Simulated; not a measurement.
## Calculated with an electronic-structure code: Ba₂ZnAs₂, settings compared

Input:

```yaml
crystal:
  lattice:
    - [0.0, 0.0, 6.537532]
    - [6.695948, -3.437177, 3.268766]
    - [6.695948, 3.437177, -3.268766]
  atoms:
    - { symbol: Ba, position: [0.30525, 0.05533, 0.66583] }
    - { symbol: Ba, position: [0.69475, 0.94467, 0.33417] }
    - { symbol: Ba, position: [0.19475, 0.66583, 0.05533] }
    - { symbol: Ba, position: [0.80525, 0.33417, 0.94467] }
    - { symbol: As, position: [0.2974, 0.81087, 0.40567] }
    - { symbol: As, position: [0.7026, 0.18913, 0.59433] }
    - { symbol: As, position: [0.2026, 0.40567, 0.81087] }
    - { symbol: As, position: [0.7974, 0.59433, 0.18913] }
    - { symbol: Zn, position: [0.25, 0.5, 0.5] }
    - { symbol: Zn, position: [0.75, 0.5, 0.5] }
  symmetry: { tolerance: 0.0003 }
kpoints:
  mp_grid: { grid: [4, 4, 4], shift: [0, 0, 0] }
magnetization:
  spin_polarized: false
scf:
  occupations: { method: fermi_dirac, width: 0.0289 }
hamiltonian:
  pseudopotentials: { kind: paw }
  xc: pbe
basis:
  ecutwfc: 420
output:
  forces: true
  stress: true
  eigenvalues: true
  write_density: true
  write_potential: true
  elf: true
  volumetric_format: npy
```

The command:

```bash
dft run input.yaml --threads 1 --pin off --max-ram 2560MiB --backend cpu --events-out ev --progress --plain --runs-dir out
```

Origin of the cell: a database entry, scaled a little.

Output of this run (shortened):

```
SCF iter   1: F=—  HF=-49870.470274 eV  Δρ=7.37e-4  dr2=1.28e-3  defer=11
SCF iter   2: F=—  HF=-49870.468581 eV  Δρ=4.20e-4  dr2=3.85e-4  defer=68
SCF iter   3: F=—  HF=-49870.468706 eV  Δρ=1.59e-4  dr2=6.51e-5  defer=68
SCF iter   4: F=—  HF=-49870.468694 eV  Δρ=6.39e-5  dr2=1.19e-5  defer=68
SCF iter   5: F=—  HF=-49870.468693 eV  Δρ=3.59e-5  dr2=3.02e-6  defer=68
SCF iter   6: F=—  HF=-49870.468693 eV  Δρ=1.34e-5  dr2=6.95e-7  defer=68
SCF iter   7: F=-49870.468693 eV  HF=-49870.468693 eV  Δρ=2.98e-6  dr2=3.70e-8
SCF 1 converged in 7 iterations: F = -49870.468693 eV  dr2 = 3.70e-8
SCF converged after 7 iterations
Free energy (F): -49870.468693 eV
Harris-Foulkes:  -49870.468693 eV  (|F-HF|=3.42e-8)
Internal energy: -49870.468692 eV  (E = F + TS)
E sigma→0 (E₀):  -49870.468693 eV
Entropy (-TS):   -0.000001 eV (-0.000 meV/atom)
Fermi energy:    8.870897 eV
--- Per-component energies (eV) ---
  E_band       = -1097.223774
  E_kinetic    = 1354.417773
  E_local      = -14553.266227  (includes V_loc(G=0)·N_el)
  E_nonlocal   = -1230.329846
  E_hartree    = 7153.251101
  E_xc         = -1268.713959
  E_vxc        = -970.417211  (∫ρ·V_xc dr)
  E_paw        = -31897.049849  (= ΣΔE_a)
  E_vpaw       = -4.131304  (= ΣTr[D̂ρ^β])
  E_aug_tail   = -0.000681  (compensation charges beyond the density's cutoff)
  E_ewald      = -9428.777003
  E_smearing   = -0.000001  (= −TS)
  Σ components = -49870.468693   (vs F -49870.468693, Δ=0.00e0)
--- Forces (eV/Å), atoms counted from 1 ---
  atom   1  Ba     0.044114    -0.025606     0.000000
  atom   2  Ba    -0.044114     0.025606     0.000000
  atom   3  Ba     0.044114     0.025606     0.000000
[… 2 lines left out …]
  atom   6  As    -0.039617     0.043270     0.000000
  atom   7  As     0.039617     0.043270     0.000000
  atom   8  As    -0.039617    -0.043270     0.000000
  atom   9  Zn     0.000000     0.000000     0.000000
  atom  10  Zn    -0.000000     0.000000     0.000000
  max |Σ_I F_I| component: 6.94e-18 eV/Å
--- Stress (GPa, compression-positive) ---
        1.346619       0.000000       0.000000
        0.000000       1.275008       0.000000
        0.000000       0.000000       1.447361
  P = ⅓ Tr σ = 1.3563 GPa (13.563 kbar)
```

The same input was run again with these changes:

1. `hamiltonian.xc` pbe → r2scan; `scf.occupations.method` fermi_dirac → methfessel_paxton; `scf.occupations.width` 0.0289 → 0.2
2. `hamiltonian.xc` pbe → pbesol
3. `kpoints.mp_grid.shift` [0, 0, 0] → [0.5, 0.5, 0.5]
4. `scf.convergence.dr2_threshold` default → 1.0e-20; `scf.max_iter` default → 80

```csv
run,end,SCF iterations,P (GPa),max force component (eV/Å),moment (μB),ΔE(σ→0) (meV/atom)
base,converged,7,1.36,0.044,–,0
1,converged,8,0.81,0.084,–,–
2,converged,8,-0.95,0.109,–,–
3,converged,7,1.34,0.043,–,-1.65
4,converged,20,1.36,0.044,–,0.00
```

Energies are compared only where functional, datasets, charge and starting cell are the same.

Not properties of the system: run 1 (too coarse or loose: `scf.occupations.width` = 0.2).

Run 1: the cutoff lies below the datasets' advice; wide smearing.
Run 3: the k mesh keeps only part of the crystal's symmetry.

Time of the base run: 36 s on 1 thread of Arm Neoverse V1, with other jobs on the host, peak memory 0.7 GiB, from the program's own first density.
